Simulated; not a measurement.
Input and command of a calculation (plane waves; scalar-relativistic PAW potentials unless the input names others):

```yaml
crystal:
  lattice:
    - [2.7030443918, 0.0, 0.0]
    - [0.0, 2.6695908721, 0.0]
    - [0.0, 0.0, 5.093596405]
  atoms:
    - { symbol: Fe, position: [0.0, 0.0, 0.0] }
    - { symbol: Si, position: [0.5, 0.5, 0.271932196] }
    - { symbol: Si, position: [0.5, 0.5, 0.728067804] }
basis:
  ecutwfc: 420
kpoints:
  mp_grid: { grid: [16, 16, 8] }
hamiltonian:
  xc: PBE-sol
scf:
  occupations: { method: gaussian, width: 0.1 }
  max_iter: 50
output:
  forces: true
  eigenvalues: true
  stress: true
relax:
  adjacent_minimum: "off"
  f_tol: 0.008
  max_steps: 40
  cell: { stress_tol: 0.015, fix: [a, angles] }
```

```bash
dft run input.yaml --threads 1 --pin off --max-ram 1331MiB --backend cpu --events-out ev --progress --plain --runs-dir out
```

What is wrong with this input?

The program refuses it, because of an unknown functional (hamiltonian.xc: "pbesol" → "PBE-sol"; the functional meant is spelt pbesol). With the sound run's settings it is accepted.

Abridged log:
```
Error: YAML parse error: error: line 15 column 7: hamiltonian.xc: unknown variant `PBE-sol`, expected one of `lda`, `lda-pw`, `pw92`, `pbe`, `pbesol`, `rpbe`, `revpbe`, `blyp`, `pbe0`, `revpbe0`, `b3lyp`, `b3lyp5`, `hse06`, `wpbeh`, `hiss`, `lc_wpbe`, `cam_b3lyp`, `hf`, `r2scan`, `r2scanh`, `r2scan0`, `r2scan50`
  --> <input>:15:7
   |
13 |   mp_grid: { grid: [16, 16, 8] }
14 | hamiltonian:
15 |   xc: PBE-sol
   |       ^ hamiltonian.xc: unknown variant `PBE-sol`, expected one of `lda`, `lda-pw`, `pw92`, `pbe`, `pbesol`, `rpbe`, `revpbe`, `blyp`, `pbe0`, `revpbe0`, `b3lyp`, `b3lyp5`, `hse06`, `wpbeh`, `hiss`, `lc_wpbe`, `cam_b3lyp`, `hf`, `r2scan`, `r2scanh`, `r2scan0`, `r2scan50`
16 | scf:
17 |   occupations: { method: gaussian, width: 0.1 }
   |
```